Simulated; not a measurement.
# La2Sb: pressure and energy above given cell against volume ratio

Results calculated with an electronic-structure code, not measured. Plane-wave density functional theory, PAW datasets, Gaussian smearing 0.05 eV: equation of state, the given zero-pressure cell scaled in volume with shape and atoms relaxed.

The cell before it is scaled or strained (space group I4/mmm, No. 139):
```
cell vectors (Å)
  -2.3138     2.3138     9.1120
   2.3138    -2.3138     9.1120
   2.3138     2.3138    -9.1120
atoms (fractions of the cell vectors)
La  0.50000  0.00000  0.50000
La  0.00000  0.50000  0.50000
La  0.32090  0.32090  0.00000
La  0.67910  0.67910  0.00000
Sb  0.13820  0.13820  0.00000
Sb  0.86180  0.86180  0.00000
```

Settings of every row: functional r2SCAN; exact exchange fraction 0; fraction rule fixed; exchange screening 0 Å⁻¹; dispersion rVV10; spin treatment none; moment partition spheres; spin axis none; wave cutoff 500 eV; k mesh 8x8x8.

Atom hubbard u: 0 on all atoms.

Limits: no spin-orbit coupling, which matters for these elements.

```csv
row,volume ratio,V (Å³/atom),pressure (GPa),energy above given cell (meV per atom)
1,0.96,31.22,2.51,9.8
2,0.98,31.871,?,?
3,1,32.521,0,0
4,1.02,33.171,-1.07,2.24
5,1.04,33.822,-2.05,8.64
```

Question: what pressure and energy above given cell should row 2 give?

Worked fit of pressure. Take u = (V_r/V)^(2/3) − 1 with V_r = 32.846 Å³ an atom, which is twice the finite (Eulerian) strain; such expansions in the strain, on which the Birch-Murnaghan equation of state is built, carry the rest volume and the bulk modulus. The shown rows have u = 0.03443, 0.00665, -0.00654, -0.01933. Least squares give pressure = −0.549 + 81.62 × u + 209.7 × u² GPa; a straight line predicts inner rows, each left out in turn, worse (root mean square 0.093 against 0.0081 GPa). All shown rows lie on it to the printed digit. The pressure vanishes at u = 0.0066, or V = 32.52 Å³ an atom, and there the bulk modulus with shape and atoms relaxed is B = −V dP/dV = (2/3)(1 + u) dP/du = 56.6 GPa. The withheld row has u = 0.02029, so the fit gives −0.549 + 81.62 × (0.02029) + 209.7 × (0.02029)² = 1.19 GPa.

The calculation gave 1.18 GPa. The fit lies 0.01 GPa (0.22 % of the column's range) above it, one unit of the last digit.

Worked fit of energy above given cell. Take u = (V_r/V)^(2/3) − 1 with V_r = 32.846 Å³ an atom, which is twice the finite (Eulerian) strain; such expansions in the strain, on which the Birch-Murnaghan equation of state is built, carry the rest volume and the bulk modulus. The shown rows have u = 0.03443, 0.00665, -0.00654, -0.01933. Least squares give energy above given cell = 0.575 − 170.91 × u + 12746.1 × u² meV per atom; a straight line predicts inner rows, each left out in turn, worse (root mean square 5.6 against 0.0049 meV per atom). All shown rows lie on it to the printed digit. Its lowest point lies at u = 0.0067, or V = 32.52 Å³ an atom, and the curvature there gives the bulk modulus with shape and atoms relaxed, B = (4/9)(1 + u)² E″(u)/V = 56.6 GPa. The withheld row has u = 0.02029, so the fit gives 0.575 − 170.91 × (0.02029) + 12746.1 × (0.02029)² = 2.35 meV per atom.

The calculation gave 2.36 meV per atom. The fit lies 0.01 meV per atom (0.1 % of the column's range) below it, one unit of the last digit.

Cost: 5 of the runs behind this (inputs of 6 atoms) needed 25 to 38 s of wall time each (median 26 s), on 8 threads of Arm Neoverse V2. Launch command: `dft run input.yaml --threads 8 --pin off --max-ram 12288MiB --backend cpu --events-out ev --progress --plain --runs-dir out`. The hosts were shared, and the program was a development build.
